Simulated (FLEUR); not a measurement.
# BIr (P-6m2) in FLEUR: further runs, part 2 of 2

FLEUR MaX-R8.1 (later development tree). The steps go on from the part before.

## Step 4: Single point, PBEsol+U

inp.xml

```xml
<?xml version="1.0" encoding="UTF-8" standalone="no"?>
<fleurInput fleurInputVersion="0.39">
   <comment>
      BIr                                                                                                 
   </comment>
   <calculationSetup>
      <cutoffs Kmax="4.9" Gmax="15.2" GmaxXC="15.2" numbands="0"/>
      <scfLoop itmax="100" minDistance="0.0002" maxIterBroyd="50" imix="Anderson" alpha="0.05" precondParam="0.0" spinf="2.0" sdNocoIR="T"/>
      <coreElectrons ctail="T" frcor="F" kcrel="0" coretail_lmax="0"/>
      <xcFunctional name="PBEs" relativisticCorrections="F"/>
      <magnetism jspins="1"/>
      <soc l_soc="F" theta="0.0" phi="0.0" spav="F"/>
      <expertModes spex="0" secvar="F"/>
      <geometryOptimization l_f="F" forcealpha="1.0" forcemix="BFGS" epsdisp="0.00001" epsforce="0.00001"/>
      <ldaU l_linMix="F" mixParam="0.05" spinf="1.0"/>
   </calculationSetup>
   <cell>
      <bzIntegration valenceElectrons="34.0" mode="hist" fermiSmearingEnergy="0.00183747">
         <kPointListSelection listName="default-1"/>
         <!-- k-points included here -->
         <xi:include xmlns:xi="http://www.w3.org/2001/XInclude" href="kpts.xml"> </xi:include>
      </bzIntegration>
      <!-- symmetry operations included here -->
      <xi:include xmlns:xi="http://www.w3.org/2001/XInclude" href="sym.xml"> </xi:include>
      <bulkLattice scale="1.0">
         <bravaisMatrix>
            <row-1>    5.7487511111209662     0.0000000000000000     0.0000000000000000</row-1>
            <row-2>   -2.8743755555604831     4.9785645021795801     0.0000000000000000</row-2>
            <row-3>    0.0000000000000000     0.0000000000000000     5.1078773882774096</row-3>
         </bravaisMatrix>
      </bulkLattice>
   </cell>
   <atomSpecies>
      <species name="Iridium (Ir)" element="Ir" atomicNumber="77">
         <mtSphere radius="2.37" gridPoints="793" logIncrement="0.017"/>
         <atomicCutoffs lmax="10" lnonsphr="10"/>
         <electronConfig flipSpins="F">
            <coreConfig>(1s1/2) (2s1/2) (2p1/2) (2p3/2) (3s1/2) (3p1/2) (3p3/2) (4s1/2) (3d3/2) (3d5/2) (4p1/2) (4p3/2) (4d3/2) (4d5/2)</coreConfig>
            <valenceConfig>(4f5/2) (4f7/2) (5s1/2) (5p1/2) (5p3/2) (6s1/2) (5d3/2) (5d5/2)</valenceConfig>
            <stateOccupation state="(5d3/2)" spinUp="1.400000" spinDown="1.400000"/>
            <stateOccupation state="(5d5/2)" spinUp="2.100000" spinDown="2.100000"/>
         </electronConfig>
         <energyParameters s="6" p="6" d="5" f="5"/>
         <ldaU l="2" U="3" J="0.0" l_amf="F"/>
         <lo type="SCLO" l="0" n="5" eDeriv="0"/>
         <lo type="SCLO" l="0" n="5" eDeriv="1"/>
         <lo type="SCLO" l="1" n="5" eDeriv="0"/>
         <lo type="SCLO" l="1" n="5" eDeriv="1"/>
         <lo type="SCLO" l="3" n="4" eDeriv="0"/>
         <lo type="SCLO" l="3" n="4" eDeriv="1"/>
      </species>
      <species name="Boron (B)" element="B" atomicNumber="5">
         <mtSphere radius="1.47" gridPoints="489" logIncrement="0.021"/>
         <atomicCutoffs lmax="8" lnonsphr="8"/>
         <electronConfig flipSpins="F">
            <coreConfig>(1s1/2)</coreConfig>
            <valenceConfig>(2s1/2) (2p1/2) (2p3/2)</valenceConfig>
            <stateOccupation state="(2p1/2)" spinUp="0.166667" spinDown="0.166667"/>
            <stateOccupation state="(2p3/2)" spinUp="0.333333" spinDown="0.333333"/>
         </electronConfig>
         <energyParameters s="2" p="2" d="3" f="4"/>
         <lo type="SCLO" l="0" n="2" eDeriv="2"/>
         <lo type="SCLO" l="1" n="2" eDeriv="2"/>
         <lo type="SCLO" l="2" n="3" eDeriv="2"/>
      </species>
   </atomSpecies>
   <atomGroups>
      <atomGroup species="Iridium (Ir)">
         <relPos label="                   1">-1.000/3.000 1.000/3.000 .0000000000</relPos>
         <force calculate="T" relaxXYZ="TTT"/>
      </atomGroup>
      <atomGroup species="Boron (B)">
         <relPos label="                   2">.0000000000 .0000000000 1.000/2.000</relPos>
         <force calculate="T" relaxXYZ="TTT"/>
      </atomGroup>
   </atomGroups>
   <output dos="F" band="F" slice="F">
      <checks vchk="F" cdinf="F"/>
      <bandDOS minEnergy="-.5*Htr" maxEnergy="0.5*Htr" sigma="0.015" storeEVData="T"/>
      <vacuumDOS vacdos="F" integ="F" star="F" nstars="0" locx1="0.0" locy1="0.0" locx2="0.0" locy2="0.0" nstm="0" tworkf="0.0"/>
      <unfoldingBand unfoldBand="F" supercellX="1" supercellY="1" supercellZ="1"/>
      <plotting iplot="0" polar="F">
         <plot TwoD="T" vec1="  1.0  0.0  0.0" vec2="  0.0  1.0  0.0" vec3="  0.0  0.0  1.0" zero="  0.0  0.0  0.0" file="plot"/>
      </plotting>
      <chargeDensitySlicing numkpt="0" minEigenval="0.0" maxEigenval="0.0" nnne="0" pallst="F"/>
      <specialOutput eonly="F"/>
      <moessbauerParams electricFieldGradient="T" isomerShift="T" coreHyperfine="T" valenceHyperfine="T"/>
      <magneticCircularDichroism mcd="F" energyLo="-10.0" energyUp="0.0"/>
   </output>
  <!-- We include the file relax.xml here to enable relaxations (see documentation) -->
  <xi:include xmlns:xi="http://www.w3.org/2001/XInclude" href="relax.xml"> <xi:fallback/> </xi:include>
</fleurInput>
```

crystal.txt

```
BIr
&input cartesian=F /
3.0421080792  0.0000000000  0.0000000000
-1.5210540396  2.6345428776  0.0000000000
0.0000000000  0.0000000000  2.7029723100
1.8897261246
1.0 1.0 1.0

2
77 0.6666666667  0.3333333333  0.0000000000
5 0.0000000000  0.0000000000  0.5000000000

&kpt div1=8 div2=8 div3=8 gamma=T /
```

Run with:

```console
$ inpgen -f crystal.txt -profile fastHighL
$ # inp.xml edited to the form shown
$ fleur_MPI
```

Wall time 55 s (1 thread of Arm Neoverse V2, shared host); peak memory 0.08 GiB.

The run converged. Its results:

```yaml
Free_energy: -486477.5475 eV
Band_gap_on_the_k_mesh: none (metal or under the smearing width)
Valence_electrons_inside_the_program's_atomic_spheres: Ir 29.18; B 1.16 (radii Ir 2.37, B 1.47 bohr)
```

Levels at points of the mesh, in eV from the Fermi level:
| k point | band 14 | band 15 | band 16 | band 17 | band 18 | band 19 | band 20 | band 21 |
| --- | --- | --- | --- | --- | --- | --- | --- | --- |
| (0.00, 0.00, 0.00) | -5.19 | -5.19 | -1.24 | -1.24 | 2.72 | 5.69 | 5.69 | 8.13 |
| (0.00, 0.00, 0.50) | -4.64 | -4.64 | -3.55 | -3.55 | 1.81 | 4.61 | 4.61 | 9.76 |
| (0.00, 0.50, 0.00) | -5.39 | -3.93 | -1.73 | -1.63 | 0.35 | 1.01 | 7.13 | 11.45 |
| (0.00, 0.50, 0.50) | -6.02 | -3.31 | -0.93 | -0.80 | 0.53 | 5.92 | 6.04 | 8.16 |

Eigenvalues of the final occupation matrices:
```
       site  spin  trace               eigenvalues
atom type 1     1   6.37  1.09 1.31 1.31 1.33 1.33
```

Core levels (eV from the Fermi level):
```csv
atom,levels
1 Ir,"1s1/2 -75989.7, 2s1/2 -13279.5, 2p1/2 -12720.2, 2p3/2 -11093.3, 3s1/2 -3101.7, 3p1/2 -2851.3, 3p3/2 -2495.1, 4s1/2 -657.3, 3d3/2 -2077.3, 3d5/2 -2000.3, 4p1/2 -551.7, 4p3/2 -467.4, 4d3/2 -294.4, 4d5/2 -278.7"
2 B,1s1/2 -173.5
```

Caveat: U without spin polarisation on a metal has little footing; the U is typed as a test and isn't derived for this compound.

## Step 5: Single point, PBEsol+U

inp.xml: that of step 4 with these lines changed.

```diff
@@ -43,3 +43,3 @@
          <energyParameters s="6" p="6" d="5" f="5"/>
-         <ldaU l="2" U="3" J="0.0" l_amf="F"/>
+         <ldaU l="2" U="4" J="0.0" l_amf="F"/>
          <lo type="SCLO" l="0" n="5" eDeriv="0"/>
```

crystal.txt is that of step 4.

Run with:

```console
$ inpgen -f crystal.txt -profile fastHighL
$ # inp.xml edited to the form shown
$ fleur_MPI
```

It took 55 s on 1 thread of Arm Neoverse V2, shared host; peak memory 0.08 GiB.

Results (log left out):

* Free energy: -486476.4043 eV
* Band gap on the k mesh: none (metal or under the smearing width)
* Valence electrons inside the program's atomic spheres: Ir 29.20; B 1.16 (radii Ir 2.37, B 1.47 bohr)

Levels at points of the mesh, in eV from the Fermi level:
| k point | band 14 | band 15 | band 16 | band 17 | band 18 | band 19 | band 20 | band 21 |
| --- | --- | --- | --- | --- | --- | --- | --- | --- |
| (0.00, 0.00, 0.00) | -5.25 | -5.25 | -1.31 | -1.31 | 2.73 | 5.68 | 5.68 | 8.15 |
| (0.00, 0.00, 0.50) | -4.70 | -4.70 | -3.62 | -3.62 | 1.86 | 4.60 | 4.60 | 9.79 |
| (0.00, 0.50, 0.00) | -5.38 | -3.99 | -1.79 | -1.70 | 0.35 | 1.01 | 7.12 | 11.47 |
| (0.00, 0.50, 0.50) | -6.08 | -3.29 | -0.91 | -0.87 | 0.57 | 5.89 | 6.07 | 8.14 |

Eigenvalues of the final occupation matrices:
```
       site  spin  trace               eigenvalues
atom type 1     1   6.38  1.07 1.32 1.32 1.34 1.34
```

Core levels (eV from the Fermi level):
```tsv
atom	levels
1 Ir	1s1/2 -75989.6, 2s1/2 -13279.3, 2p1/2 -12720.1, 2p3/2 -11093.1, 3s1/2 -3101.6, 3p1/2 -2851.2, 3p3/2 -2495.0, 4s1/2 -657.2, 3d3/2 -2077.2, 3d5/2 -2000.2, 4p1/2 -551.6, 4p3/2 -467.2, 4d3/2 -294.3, 4d5/2 -278.6
2 B	1s1/2 -173.6
```

Caveat: U without spin polarisation on a metal has little footing; the U is typed as a test and isn't derived for this compound. The run has no spin-orbit coupling, so splittings on Ir are missing.

## Step 6: Single point, PBEsol+U

inp.xml: that of step 5 with these lines changed.

```diff
@@ -43,3 +43,3 @@
          <energyParameters s="6" p="6" d="5" f="5"/>
-         <ldaU l="2" U="4" J="0.0" l_amf="F"/>
+         <ldaU l="2" U="5" J="0.0" l_amf="F"/>
          <lo type="SCLO" l="0" n="5" eDeriv="0"/>
```

crystal.txt is that of step 5.

Potentials or basis: all-electron, FLAPW.

Run with:

```console
$ inpgen -f crystal.txt -profile fastHighL
$ # inp.xml edited to the form shown
$ fleur_MPI
```

Wall time 55 s (1 thread of Arm Neoverse V2, shared host); peak memory 0.08 GiB.

Results (log left out):

```
Free energy                                           : -486475.2660 eV
Band gap on the k mesh                                : none (metal or under the smearing width)
Valence electrons inside the program's atomic spheres : Ir 29.21; B 1.16 (radii Ir 2.37, B 1.47 bohr)
```

Levels at points of the mesh, in eV from the Fermi level:
```
           k point  band 15  band 16  band 17  band 18  band 19  band 20
(0.00, 0.00, 0.00)    -5.32    -1.39    -1.39     2.73     5.67     5.67
(0.00, 0.00, 0.50)    -4.77    -3.70    -3.70     1.93     4.59     4.59
(0.00, 0.50, 0.00)    -4.06    -1.86    -1.78     0.35     0.99     7.10
(0.00, 0.50, 0.50)    -3.28    -0.96    -0.89     0.62     5.85     6.10
```

Eigenvalues of the final occupation matrices:
| site | spin | trace | eigenvalues |
| --- | --- | --- | --- |
| atom type 1 | 1 | 6.40 | 1.05 1.32 1.32 1.35 1.35 |

Core levels (eV from the Fermi level):
```csv
atom,levels
1 Ir,"1s1/2 -75989.5, 2s1/2 -13279.2, 2p1/2 -12719.9, 2p3/2 -11093.0, 3s1/2 -3101.4, 3p1/2 -2851.1, 3p3/2 -2494.9, 4s1/2 -657.0, 3d3/2 -2077.1, 3d5/2 -2000.1, 4p1/2 -551.5, 4p3/2 -467.1, 4d3/2 -294.1, 4d5/2 -278.5"
2 B,1s1/2 -173.6
```

Caveat: U without spin polarisation on a metal has little footing; the U is typed as a test and isn't derived for this compound. Spin-orbit coupling is left out, which matters for the levels of Ir.

## Step 7: Single point, PBEsol+U

inp.xml: that of step 6 with these lines changed.

```diff
@@ -43,3 +43,3 @@
          <energyParameters s="6" p="6" d="5" f="5"/>
-         <ldaU l="2" U="5" J="0.0" l_amf="F"/>
+         <ldaU l="2" U="6" J="0.0" l_amf="F"/>
          <lo type="SCLO" l="0" n="5" eDeriv="0"/>
```

crystal.txt is that of step 6.

Run with:

```console
$ inpgen -f crystal.txt -profile fastHighL
$ # inp.xml edited to the form shown
$ fleur_MPI
```

It took 59 s on 1 thread of Arm Neoverse V2, shared host; peak memory 0.08 GiB.

Results (log left out):

* Free energy: -486474.1329 eV
* Band gap on the k mesh: none (metal or under the smearing width)
* Valence electrons inside the program's atomic spheres: Ir 29.22; B 1.15 (radii Ir 2.37, B 1.47 bohr)

Levels at points of the mesh, in eV from the Fermi level:
| k point | band 15 | band 16 | band 17 | band 18 | band 19 | band 20 |
| --- | --- | --- | --- | --- | --- | --- |
| (0.00, 0.00, 0.00) | -5.40 | -1.48 | -1.48 | 2.73 | 5.65 | 5.65 |
| (0.00, 0.00, 0.50) | -4.85 | -3.79 | -3.79 | 2.01 | 4.58 | 4.58 |
| (0.00, 0.50, 0.00) | -4.13 | -1.94 | -1.86 | 0.35 | 0.98 | 7.08 |
| (0.00, 0.50, 0.50) | -3.28 | -1.07 | -0.87 | 0.69 | 5.81 | 6.13 |

Eigenvalues of the final occupation matrices:
```csv
site,spin,trace,eigenvalues
atom type 1,1,6.42,1.04 1.33 1.33 1.36 1.36
```

Core levels (eV from the Fermi level):
```
atom                                                                                                                                                                                                           levels
1 Ir  1s1/2 -75989.4, 2s1/2 -13279.1, 2p1/2 -12719.8, 2p3/2 -11092.9, 3s1/2 -3101.3, 3p1/2 -2851.0, 3p3/2 -2494.7, 4s1/2 -656.9, 3d3/2 -2076.9, 3d5/2 -1999.9, 4p1/2 -551.3, 4p3/2 -467.0, 4d3/2 -294.0, 4d5/2 -278.4
 2 B                                                                                                                                                                                                     1s1/2 -173.7
```

Caveat: U without spin polarisation on a metal has little footing; the U is typed as a test and isn't derived for this compound.

## Step 8: Summary

```csv
U,gap on the mesh (eV)
Ir d U = 0.0 eV,none
Ir d U = 2 eV,none
Ir d U = 3 eV,none
Ir d U = 4 eV,none
Ir d U = 5 eV,none
Ir d U = 6 eV,none
```

Alike in all rows: task single point; level PBEsol+U; potentials or basis all-electron, FLAPW; no spin polarisation; cell as given; k mesh 8 × 8 × 8; smearing fermi-dirac 0.05 eV; kmax 4.9 1/bohr.

Every run on the cell as given and a fine mesh finds a metal.

Caveats: U without spin polarisation on a metal has little footing; the U is typed as a test and isn't derived for this compound.

Compare energies only between runs with the same functional and basis.
